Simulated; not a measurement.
The system is Cr.

```xyz
2
Lattice="2.7140 0.0000 0.0000 -1.3570 2.3504 0.0000 0.0000 0.0000 4.4100" Properties=species:S:1:pos:R:3 pbc="T T T"
Cr    1.3570    0.7835    3.3075
Cr    0.0000    1.5669    1.1025
```

This isn't the form of Cr at room conditions, which is bcc.

Base run:

```yaml
Program: an electronic-structure code
Functional: PBEsol
Potentials_or_basis: built-in PAW
Cutoff: "420 eV (not typed: the program's choice for these potentials)"
k_mesh: 11 × 11 × 6
Occupations: fermi-dirac, width 0.05 eV
Spin: collinear spin, ferromagnetic start
Starting_moments: "[3.0, 3.0] μB"
```

Its results: band gap on the k mesh none (metal or under the smearing width); pressure -32.1 GPa; net moment 1.64 μB per cell; site moments Cr +0.75 μB.

Problem. After a change of settings the same cell gave: band gap on the k mesh none (metal or under the smearing width); pressure -25.5 GPa; net moment 1.72 μB per cell; site moments Cr +0.79 μB. Which change was it?
A. functional from PBEsol to LDA
B. functional from PBEsol to PBE
C. functional from PBEsol to RPBE
D. functional from PBEsol to revPBE

Solution. B.

PBE binds less tightly than PBEsol, so the same cell stands under more pressure.

Caveats: the pressure on the cell as given is tens of GPa (some runs); the PAW data sets come from PBE, with cores solved anew for the run's functional, which leaves a small shift of forces and pressure (some runs); so large a pressure means that the cell lies far from this level's equilibrium, or that cutoff or potentials fall short (some runs).

Wall times with 2 atoms in the input: LDA band structure, 10 s; PBE band structure, 22 s; PBE single point (4 runs), 21 to 25 s each; PBEsol band structure, 26 s; RPBE band structure, 2 min; revPBE band structure, 2 min. They ran on 2 threads of Intel Xeon at 2.5 GHz (Skylake/Cascade Lake). Each time covers all that its run computed. The hosts were shared with other jobs. The program was a development build.
